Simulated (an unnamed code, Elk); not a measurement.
**Do Elk and the unnamed code agree on TlBr (Pm-3m)?**

```xyz
2
Lattice="3.9800 0.0000 0.0000 0.0000 3.9800 0.0000 0.0000 0.0000 3.9800" Properties=species:S:1:pos:R:3 pbc="T T T"
Tl    0.0000    0.0000    0.0000
Br    1.9900    1.9900    1.9900
```

Cell and positions are as listed in the database, not relaxed. Both programs use LDA, scalar-relativistic bands, a 6×6×6 mesh for the density and a 12×12×12 mesh for the levels. Elk 11.2.3 with local patches: APW+lo, RKmax 7.5, extra and conduction local orbitals on the fine mesh. The unnamed code: LAPW with a basis error target of 1 meV/atom.

Elk gives a gap of 1.676 eV and a least direct gap of 1.676 eV on the mesh. What does the unnamed code give?

1.666 and 1.666 eV: differences of -10 and -10 meV.

How do the interband spectra along x compare, as means of ε₂ over windows of 3 eV (independent particles; Gaussian lines of σ = 0.15 eV in the unnamed code, Lorentzian lines of half width 0.14 eV in Elk)?

```csv
window (eV),Elk,unnamed code,unnamed code/Elk
3 to 6,8.09,8.65,1.07
6 to 9,3.35,3.29,0.98
9 to 12,1.86,1.85,1.00
12 to 15,1.40,1.41,1.00
15 to 18,0.85,0.84,0.99
18 to 21,0.42,0.41,0.98
21 to 24,0.38,0.37,0.98
24 to 27,0.41,0.41,1.00
```

Lorentzian tails move some weight between windows, most of all next to a gap or a strong peak.

No band mass at Γ could be compared: the edges lie elsewhere.

Keep in mind: no spin-orbit coupling on heavy atoms; two errors of opposite sign act on the gap: semilocal levels put it low, and leaving out spin-orbit coupling puts it high by tenths of an eV.

Timing (inputs of 2 atoms): wall time, on one thread of Arm Neoverse V1: LDA band structure in the unnamed code, 2.4 min. Each time covers all that its run computed. The hosts were shared, so the times are rough. The unnamed code was a development build.
